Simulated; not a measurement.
# TiCo3: start and end of a relaxation

The cell of TiCo3 is invented: random cell by space group and Wyckoff sites (Im-3m, No. 229). Its size is a rough estimate.

POSCAR.start

```
Ti Co
1.0
    -2.30419    2.30419    2.30419
     2.30419   -2.30419    2.30419
     2.30419    2.30419   -2.30419
Ti Co
1 3
Cartesian
  0.0000 0.0000 0.0000
  2.3042 0.0000 0.0000
  0.0000 2.3042 0.0000
  0.0000 0.0000 2.3042
```

The calculation used an electronic-structure code, DFT PBE, scalar-relativistic, plane waves, PAW. Cutoff 420 eV, Gaussian smearing, Γ-centred meshes. Cell and atoms relax first on a coarse mesh and then on a finer one. In between, the cell is made exact in the group found at 0.06 Å. In metals the finer mesh still leaves noise of several meV/atom or more. The steps can't lower the symmetry of their start. Collinear spin, starting moments Co 3.0 (×3) μB.

POSCAR.end

```
Ti Co
1.0
    -2.35707    2.35707    2.35707
     2.35707   -2.35707    2.35707
     2.35707    2.35707   -2.35707
Ti Co
1 3
Direct
  0.00000 0.00000 0.00000
  0.00000 0.50000 0.50000
  0.50000 0.00000 0.50000
  0.50000 0.50000 0.00000
```

The symmetry stays Im-3m (No. 229). The volume per atom grows by 7.0 %, from 12.2 to 13.1 Å³. The shortest distance goes from 2.30 Å (Ti–Co and Co–Co) to 2.36 Å (Ti–Co and Co–Co).

```json
{
 "Volume per atom": "13.10 Å³",
 "Density": "7.12 g/cm³",
 "Energy over the elements": "+0.43 eV/atom",
 "Gap on the 14×14×14 mesh of the 4-atom cell": "0 eV (a metal)",
 "Net moment per atom": "0.67 μB",
 "Moment by site": "Ti -0.4; Co 1.1 (×3) μB"
}
```

The zero of energy is the elements' standard structures at the same level; no fitted shifts are applied. It can't be a ground state, since the elements alone are lower.

The last run used collinear spin and Gaussian smearing of 0.10 eV. The magnetic state reached may not be the lowest. Symmetry constrained the relaxation, so the result can be a saddle point. In all, the 3 runs took 2.1 min on 1 thread of Intel(R) Xeon(R) Platinum 8488C (Sapphire Rapids), with other jobs on the host. Another cell of TiCo3 relaxed alike, in Pm-3m (a cell as deposited in COD), lies 0.69 eV/atom lower, so this cell isn't the stable form at this level. Site moments count only spheres around the atoms; the net moment includes the space between them.
